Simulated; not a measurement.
Run this with the DFT code, driven from Python and show what comes out.

The script, `scf_caga2.py`:
```python
"""SCF run for CaGa2."""

from collections import Counter
import json
import warnings

import dft as az
import numpy as np


def main() -> None:
    warnings.simplefilter("ignore", az.DeckWarning)

    caga2 = (
        az.Lattice.of((4.4432618, 0.0, 0.0), (-2.2216309, 3.84797759, 0.0), (0.0, 0.0, 7.38766439))
        .atom("Ca", (0.0, 0.0, 0.25))
        .atom("Ca", (0.0, 0.0, 0.75))
        .atom("Ga", (1 / 3, 2 / 3, 0.04252573))
        .atom("Ga", (2 / 3, 1 / 3, 0.54252573))
        .atom("Ga", (2 / 3, 1 / 3, 0.95747427))
        .atom("Ga", (1 / 3, 2 / 3, 0.45747427))
    )

    # the calculation
    calc = (
        caga2.calculation()
        .basis(35 * az.Ry)
        .kpoints(density=3.1)
        .occupations("fermi_dirac", width=0.15)
        .functional("pbe")
        .forces()
        .density()
        .stress()
    )
    outcome = calc.run()
    rep = outcome.report

    energy = rep["free_energy_ev"]
    print("CaGa2: {:.6f} eV = {:.6f} Ry = {:.6f} Ha".format(energy, energy / 13.605693, energy / 27.211386))
    print("Fermi level {:.4f} eV, {} k-points, {} symmetry operations".format(rep["fermi_energy_ev"], rep["n_kpoints"], rep["n_symmetry_ops"]))

    told = Counter((n["data"]["severity"], n["data"]["kind"]) for n in outcome.notices if n["event"] == "notice")
    for (severity, kind), count in sorted(told.items()):
        print(f"{severity:8s} {kind} x{count}")

    if outcome.unlabelled_reasons:
        print("not a label:", outcome.unlabelled_reasons)
    else:
        print(outcome.training_frame().splitlines()[0], "atoms in the frame")

    keep = ["free_energy_ev", "energy_sigma0_ev", "fermi_energy_ev", "n_iterations", "converged", "magnetization_mub", "n_kpoints"]
    with open("caga2.json", "w") as handle:
        json.dump({key: rep[key] for key in keep}, handle, indent=1)

    rho = outcome.density()
    total = sum(ch.density_e_per_ang3 for ch in rho.channels[:2]) if len(rho.channels) < 3 else rho.channels[0].density_e_per_ang3
    print("grid", rho.dims, "electrons", round(float(total.mean() * rho.cell_volume_ang3), 4))
    profile = total.mean(axis=(0, 1))
    print("planar average along grid axis 2 (e/A^3):")
    print(np.array2string(profile[:: max(len(profile) // 16, 1)], precision=4))

    # the stress is positive in compression
    stress = np.array(rep["stress_gpa"])
    print(f"pressure {np.trace(stress) / 3:.3f} GPa")
    print(np.round(stress, 3) + 0.0)


if __name__ == "__main__":
    main()
```

`python scf_caga2.py` gives:
```text
CaGa2: -18768.932178 eV = -1379.491083 Ry = -689.745542 Ha
Fermi level 9.3738 eV, 14 k-points, 24 symmetry operations
audit    band_cg_iterations x1
audit    preconditioner_resolved x1
6 atoms in the frame
grid (32, 32, 54) electrons 72.0
planar average along grid axis 2 (e/A^3):
[0.9424 1.0767 0.2789 0.2538 0.4859 0.4859 0.2538 0.2789 1.0767 0.9424
 1.0767 0.2789 0.2538 0.4859 0.4859 0.2538 0.2789 1.0767]
pressure 1.531 GPa
[[1.944 0.    0.   ]
 [0.    1.944 0.   ]
 [0.    0.    0.705]]
```

It writes `caga2.json`:
```json
{
 "free_energy_ev": -18768.932177615665,
 "energy_sigma0_ev": -18768.888484147967,
 "fermi_energy_ev": 9.373770334771198,
 "n_iterations": 7,
 "converged": true,
 "magnetization_mub": 0.0,
 "n_kpoints": 14
}
```

Notes:
- Total energies depend on the potentials; only differences at equal settings carry meaning. A total without «per atom» is that of the cell as typed.
- The mesh is modest for a metal, so energies can be off by several to tens of meV an atom and pressures by half a GPa or more; differences at equal mesh fare better.
- Only differences from the Fermi energy are physical; the zero of the scale is a convention.
- Pressure is positive in compression.
- Densities and potentials on the grid are those of the valence electrons, and inside the cores they hang on the potentials used.
- The structure comes from a database of computed cells and needn't be a stable or known phase.

(Lines on the test bed's own set-up are left out of the output.)

Time and hardware: of two timed runs behind this (inputs of 6 atoms), the shorter took 2.9 s of wall time and the longer 3.3 s, on one thread (processor not recorded). The program was a development build.
